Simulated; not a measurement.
# CaIn: trial inputs

The task: vary one input for CaIn at random, run each variation, and where one fails, undo its changes one group at a time.

Method: DFT PBE, scalar-relativistic, plane waves, PAW for the reference; the trials change it, as their inputs show.

6 further runs of the same task are left out: 1 that didn't finish, 5 set aside as unsound or not needed.

### 1 Starting point

The structure is cubic, space group Pm-3m (No. 221). Conventional cell: a = 3.843 Å, b = 3.843 Å, c = 3.843 Å, α = 90.00°, β = 90.00°, γ = 90.00°. Around Ca (site symmetry m-3m) lie 8 In at 3.33 Å. In (site symmetry m-3m) is surrounded by 8 Ca at 3.33 Å.

Coordinates:

```xyz
2
Lattice="3.8434 0.0000 0.0000 0.0000 3.8434 0.0000 0.0000 0.0000 3.8434" Properties=species:S:1:pos:R:3 pbc="T T T"
Ca    0.0000    0.0000    0.0000
In    1.9217    1.9217    1.9217
```

The structure comes from the Materials Project (structure only); it is used as listed.

### 2 The reference input

input.yaml reads:

```yaml
crystal:
  lattice:
    - [3.84336532, 0.0, 0.0]
    - [0.0, 3.84336532, 0.0]
    - [0.0, 0.0, 3.84336532]
  atoms:
    - { symbol: Ca, position: [0.0, 0.0, 0.0] }
    - { symbol: In, position: [0.5, 0.5, 0.5] }
basis:
  ecutwfc: 420
kpoints:
  mp_grid: { grid: [4, 4, 4] }
hamiltonian:
  xc: pbe
scf:
  occupations: { method: gaussian, width: 0.1 }
output:
  forces: true
  stress: true
  eigenvalues: true
```

It was run beforehand and gave: -3707.7239 eV/atom at zero smearing, pressure 0.88 GPa, largest force 0.000 eV/Å, no gap on the mesh, in 6 SCF cycles and 1.9 s.

The inputs are trials, many of them unsound on purpose. Their numbers show the effect of the settings and aren't properties of the material. Energies are extrapolated to zero smearing. Many trials also carry a cap on SCF cycles, which stays when other changes are undone.

### 3 Trial 1

Changes to input.yaml since step 2:

```diff
@@ -11,3 +11,4 @@
 kpoints:
-  mp_grid: { grid: [4, 4, 4] }
+  mp_grid: { grid: [4, 1, 1] }
+  band_path: { path: [[0, 0, 0], [0.5, 0, 0], [0.5, 0.5, 0.5]], npoints: 4 }
 hamiltonian:
@@ -16,2 +17,4 @@
   occupations: { method: gaussian, width: 0.1 }
+  max_iter: 80
+  convergence: { dr2_threshold: "1e-4 eV" }
 output:
```

On the command line:

```sh
> dft run input.yaml --threads 1 --pin off --max-ram 1331MiB --backend cpu --events-out ev --progress --plain --runs-dir out
```

What it wrote, cut to the lines that bear on the results:

```text
Warning: crystal.symmetry: narrowed to the stabiliser of the k-point mesh — unitary ops 48 → 16; excluded 32 operations that carry a point of the 4×1×1 mesh (shift [0, 0, 0]) off the mesh (the run samples exactly the mesh kpoints.mp_grid names, as under crystal.symmetry.detect: false, and [...]
Warning: scf.convergence.dr2_threshold = 1e-4 eV is looser than this run's default, which is 1e-7 eV or tighter. The error in the forces grows as the threshold's square root, so leave the key out unless less accurate forces are enough
Warning: output.stress: scf.convergence.dr2_threshold = 1e-4 eV is looser than the 2e-10 eV advised for a printed stress (1e-10 eV for each atom of the cell: 2). What an SCF threshold leaves in a stress goes as its square root, and in the free energy as the threshold itself, and one [...]
Warning: RAYON_NUM_THREADS=1 ignored (pool sized by the plan → 1); use --threads N
[...]
Pseudopotentials: kind: paw
Pseudopotential: Ca, paw, valence charge 10, recommended cutoff 420 eV (normal), Ca.paw
Pseudopotential: In, paw, valence charge 13, recommended cutoff 420 eV (normal), In.paw
Functional definition: PBE
[...]
Crystal: 2 atoms, lattice volume = 56.772 Å³
Basis set: ecut = 420 eV, 1141 PW (Γ), exchange–correlation on 54×54×54 points (8 copies of the dense FFT grid, shifted against one another)
Bands: 16, of which v1, the nominal top of the filled ones, is band 12 counted from 1 (11 counted from 0)
Symmetry: 16 space group operations
k-points: 3 of 4
[...]
SCF iter   1: F=—  HF=-7415.023508 eV  |F-HF|=—  |Δ(HF+E_count)|=         —  Δρ=4.43e-2  dr2=2.57e0  ethr=1.77e-3  ⟨swp⟩=5.7  Hψ=266  notcnv=0
[...]
SCF iter   6: F=-7414.228347 eV  HF=-7414.228350 eV  |F-HF|=2.78e-6  |Δ(HF+E_count)|=   6.29e-6  Δρ=8.77e-5  dr2=5.09e-6  ethr=1.97e-7  ⟨swp⟩=6.3  Hψ=235  notcnv=0
[...]
NSCF: frozen V_eff on 9 k-points
SCF converged after 6 iterations
Free energy (F): -7414.228347 eV
[...]
E sigma→0 (E₀):  -7414.212695 eV
Entropy (-TS):   -0.031304 eV (-15.652 meV/atom)
Fermi energy:    10.528029 eV
[...]
--- Forces (eV/Å), atoms counted from 1 ---
  atom   1  Ca     0.00000000     0.00000000     0.00000000
  atom   2  In     0.00000000     0.00000000     0.00000000
[...]
--- Stress (GPa, compression-positive) ---
       16.978232      -0.000000       0.000000
       -0.000000     -11.513357       0.000000
        0.000000       0.000000     -11.513357
  P = ⅓ Tr σ = -2.0162 GPa (-20.162 kbar)
--- Band table (eV) ---
  k-point 0: bands = ["-30.8484", "-11.9443", "-11.9443", "-11.9242", "-7.0946", "-7.0085", "-6.8449", "-6.8304", "-6.8304", "0.7889", "10.3293", "10.3822", "11.1810", "11.1810", "11.3603", "13.9904"]
[...]
```

Wall time 1.9 s (1 thread of an x86-64 CPU, shared host); peak memory 0.29 GiB.

The run converges in 6 SCF iterations on 3 irreducible k-points: energy 618 meV per atom above the reference, pressure -2.02 GPa, no gap on the mesh. It warns that the SCF threshold is loose for the forces; that the mesh lowers the symmetry; that the typed SCF threshold is loose for the stress.

### 4 Trial 2

input.yaml reads:

```yaml
crystal:
  lattice:
    - [3.84336532, 0.0, 0.0]
    - [0.0, 3.84336532, 0.0]
    - [0.0, 0.0, 3.84336532]
  atoms:
    - { symbol: Ca, position: [0.0, 0.0, 0.0] }
    - { symbol: In, position: [0.5, 0.5, 0.5], spin: 4.0 }
basis: {}
kpoints:
  mp_grid: { grid: [4, 4, 4] }
hamiltonian:
  xc: pbe
scf:
  occupations: { method: fermi_dirac, width: "0.02 Ry" }
  lower_state_search: "off"
output:
  forces: true
  stress: true
  eigenvalues: true
  populations: true
magnetization:
  spin_polarized: true
  magnetic_field: [0, 0, 10]
```

On the command line:

```sh
> dft run input.yaml --threads 1 --pin off --max-ram 1331MiB --backend cpu --events-out ev --progress --plain --runs-dir out
```

What it wrote:

```text
Error: inconsistent input (magnetization.magnetic_field, magnetization.spin_polarized): is a list, and a spin_polarized run has one axis for its moments and the field — type the one component along it in T, or set noncollinear: true in place of spin_polarized: true
```

Run time: 0.03 s. Hardware: 1 thread, shared host; peak memory 0.05 GiB.

The program refuses the input.

### 5 Trial 2, with the spin settings set back

input.yaml reads:

```yaml
crystal:
  lattice:
    - [3.84336532, 0.0, 0.0]
    - [0.0, 3.84336532, 0.0]
    - [0.0, 0.0, 3.84336532]
  atoms:
    - { symbol: Ca, position: [0.0, 0.0, 0.0] }
    - { symbol: In, position: [0.5, 0.5, 0.5] }
basis: {}
kpoints:
  mp_grid: { grid: [4, 4, 4] }
hamiltonian:
  xc: pbe
scf:
  occupations: { method: fermi_dirac, width: "0.02 Ry" }
output:
  forces: true
  stress: true
  eigenvalues: true
```

On the command line:

```sh
> dft run input.yaml --threads 1 --pin off --max-ram 1331MiB --backend cpu --events-out ev --progress --plain --runs-dir out
```

What it wrote, cut to the lines that bear on the results:

```text
[...]
SCF converged after 6 iterations
Free energy (F): -7415.667181 eV
[...]
E sigma→0 (E₀):  -7415.482193 eV
Entropy (-TS):   -0.369975 eV (-184.988 meV/atom)
Fermi energy:    8.491433 eV
[...]
--- Forces (eV/Å), atoms counted from 1 ---
  atom   1  Ca     0.00000000     0.00000000    -0.00000000
  atom   2  In     0.00000000     0.00000000    -0.00000000
[...]
--- Stress (GPa, compression-positive) ---
        1.191992       0.000000       0.000000
       -0.000000       1.191992      -0.000000
        0.000000      -0.000000       1.191992
  P = ⅓ Tr σ = 1.1920 GPa (11.920 kbar)
--- Band table (eV; the first three rows and the last of 10) ---
  k-point 0: bands = ["-32.6371", "-13.6296", "-13.6296", "-13.6296", "-5.7934", "-5.7934", "-5.7187", "-5.7187", "-5.7187", "1.1671", "9.8098", "9.8098", "11.5455", "11.5455", "11.5455", "12.7689", "12.7689"]
[...]
```

It took 1.8 s on 1 thread of an x86-64 CPU, shared host; peak memory 0.3 GiB.

The run converges in 6 SCF iterations on 10 irreducible k-points: energy 17.2 meV per atom below the reference, pressure 1.19 GPa, no gap on the mesh.

### 6 Trial 3

Changes to input.yaml since step 2:

```diff
@@ -9,3 +9,3 @@
 basis:
-  ecutwfc: 420
+  ecutwfc: "12 Ha"
 kpoints:
@@ -13,5 +13,9 @@
 hamiltonian:
-  xc: pbe
+  xc: lda
 scf:
   occupations: { method: gaussian, width: 0.1 }
+  mixing: { ndim: 4, preconditioner: ldos }
+  initial_density: { chi_scale: 0, normalization: atom }
+  max_iter: 80
+  convergence: { dr2_threshold: "1e-8 eV" }
 output:
```

On the command line:

```sh
> dft run input.yaml --threads 1 --pin off --max-ram 1331MiB --backend cpu --events-out ev --progress --plain --runs-dir out
```

What it wrote, cut to the lines that bear on the results:

```text
Warning: basis.ecutwfc = 326.536634951856 eV is below the records' recommended 420 eV, and the density's cutoff is lower with it unless basis.ecutrho_ratio is high enough to keep the records' density cutoff: compare with a run at a higher cutoff
Warning: output.stress: scf.convergence.dr2_threshold = 1e-8 eV is looser than the 2e-10 eV advised for a printed stress (1e-10 eV for each atom of the cell: 2). What an SCF threshold leaves in a stress goes as its square root, and in the free energy as the threshold itself, and one [...]
Warning: RAYON_NUM_THREADS=1 ignored (pool sized by the plan → 1); use --threads N
[...]
Pseudopotentials: kind: paw
Pseudopotential: Ca, paw, valence charge 10, recommended cutoff 420 eV (normal), Ca.paw
Pseudopotential: In, paw, valence charge 13, recommended cutoff 420 eV (normal), In.paw
Functional definition: SPW92
[...]
Crystal: 2 atoms, lattice volume = 56.772 Å³
Basis set: ecut = 326.536634951856 eV, 751 PW (Γ)
Bands: 16, of which v1, the nominal top of the filled ones, is band 12 counted from 1 (11 counted from 0)
Symmetry: 48 space group operations
Space group: Pm-3m (ITA 221), of the structure as read, at distance tolerance 3.8e-5 Å
k-points: 10 of 64
[...]
SCF iter   1: F=—  HF=-7230.703842 eV  |F-HF|=—  |Δ(HF+E_count)|=         —  Δρ=1.75e-2  dr2=2.22e-1  ethr=3.10e-3  ⟨swp⟩=5.7  Hψ=883  notcnv=0
[...]
SCF iter  10: F=-7230.618755 eV  HF=-7230.618755 eV  |F-HF|=2.07e-9  |Δ(HF+E_count)|=  6.88e-10  Δρ=3.40e-6  dr2=6.74e-9  ethr=4.35e-11  ⟨swp⟩=5.3  Hψ=519  notcnv=0
[...]
SCF converged after 10 iterations
Free energy (F): -7230.618755 eV
[...]
E sigma→0 (E₀):  -7230.611167 eV
Entropy (-TS):   -0.015177 eV (-7.589 meV/atom)
Fermi energy:    8.081849 eV
[...]
--- Forces (eV/Å), atoms counted from 1 ---
  atom   1  Ca    -0.00000000     0.00000000     0.00000000
  atom   2  In     0.00000000    -0.00000000     0.00000000
[...]
--- Stress (GPa, compression-positive) ---
       -2.933642       0.000000       0.000000
        0.000000      -2.933642       0.000000
        0.000000       0.000000      -2.933642
  P = ⅓ Tr σ = -2.9336 GPa (-29.336 kbar)
--- Band table (eV; the first three rows and the last of 10) ---
  k-point 0: bands = ["-32.5944", "-13.8172", "-13.8172", "-13.8172", "-6.0477", "-6.0477", "-5.9726", "-5.9726", "-5.9726", "0.8172", "9.4620", "9.4620", "11.1934", "11.1934", "11.1934", "12.3541"]
[...]
```

It took 1.6 s on 1 thread of an x86-64 CPU, shared host; peak memory 0.27 GiB.

The run converges in 10 SCF iterations on 10 irreducible k-points: pressure -2.93 GPa, no gap on the mesh. It warns that the cutoff lies under the recommended one; that the typed SCF threshold is loose for the stress.

### 7 Trial 4

Changes to input.yaml since step 2:

```diff
@@ -15,3 +15,3 @@
 scf:
-  occupations: { method: gaussian, width: 0.1 }
+  occupations: { method: tetrahedron_uncorrected }
 output:
```

On the command line:

```sh
> dft run input.yaml --threads 1 --pin off --max-ram 1331MiB --backend cpu --events-out ev --progress --plain --runs-dir out
```

What it wrote, cut to the lines that bear on the results:

```text
Warning: RAYON_NUM_THREADS=1 ignored (pool sized by the plan → 1); use --threads N
band count auto-derived: 17 (N_el = 23.0; filled up to band 12; 16 by the electrons, moments and atoms)
[...]
Pseudopotentials: kind: paw
Pseudopotential: Ca, paw, valence charge 10, recommended cutoff 420 eV (normal), Ca.paw
Pseudopotential: In, paw, valence charge 13, recommended cutoff 420 eV (normal), In.paw
Functional definition: PBE
[...]
Crystal: 2 atoms, lattice volume = 56.772 Å³
Basis set: ecut = 420 eV, 1141 PW (Γ), exchange–correlation on 54×54×54 points (8 copies of the dense FFT grid, shifted against one another)
Bands: 17, of which v1, the nominal top of the filled ones, is band 12 counted from 1 (11 counted from 0)
Symmetry: 48 space group operations
Space group: Pm-3m (ITA 221), of the structure as read, at distance tolerance 3.8e-5 Å
k-points: 10 of 64
[...]
SCF iter   1: F=—  HF=-7415.271379 eV  |F-HF|=—  |Δ(HF+E_count)|=         —  Δρ=1.38e-3  dr2=2.92e-3  ethr=1.77e-3  ⟨swp⟩=6.8  Hψ=1007  notcnv=0
[...]
SCF iter   6: F=-7415.270554 eV  HF=-7415.270554 eV  |F-HF|=5.72e-9  |Δ(HF+E_count)|=   5.43e-8  Δρ=6.66e-6  dr2=2.44e-8  ethr=4.35e-10  ⟨swp⟩=4.9  Hψ=571  notcnv=0
[...]
SCF converged after 6 iterations
Free energy (F): -7415.270554 eV
[...]
E sigma→0 (E₀):  -7415.270554 eV
Entropy (-TS):   -0.017234 eV (-8.617 meV/atom)
Fermi energy:    8.472998 eV
[...]
--- Forces (eV/Å), atoms counted from 1 ---
  atom   1  Ca     0.00000000     0.00000000     0.00000000
  atom   2  In     0.00000000     0.00000000    -0.00000000
[...]
--- Stress (GPa, compression-positive) ---
        0.889902       0.000000       0.000000
        0.000000       0.889902       0.000000
        0.000000       0.000000       0.889902
  P = ⅓ Tr σ = 0.8899 GPa (8.899 kbar)
--- Band table (eV; the first three rows and the last of 10) ---
  k-point 0: bands = ["-32.5987", "-13.5941", "-13.5941", "-13.5941", "-5.8043", "-5.8043", "-5.7299", "-5.7299", "-5.7299", "1.1649", "9.8258", "9.8258", "11.5437", "11.5437", "11.5437", "12.7934", "12.7934"]
[...]
```

Run time: 1.4 s. Hardware: 1 thread of an x86-64 CPU, shared host; peak memory 0.3 GiB.

The run converges in 6 SCF iterations on 10 irreducible k-points: energy 88.6 meV per atom above the reference, pressure 0.89 GPa, no gap on the mesh.

(Part 1 of 2 ends here.)
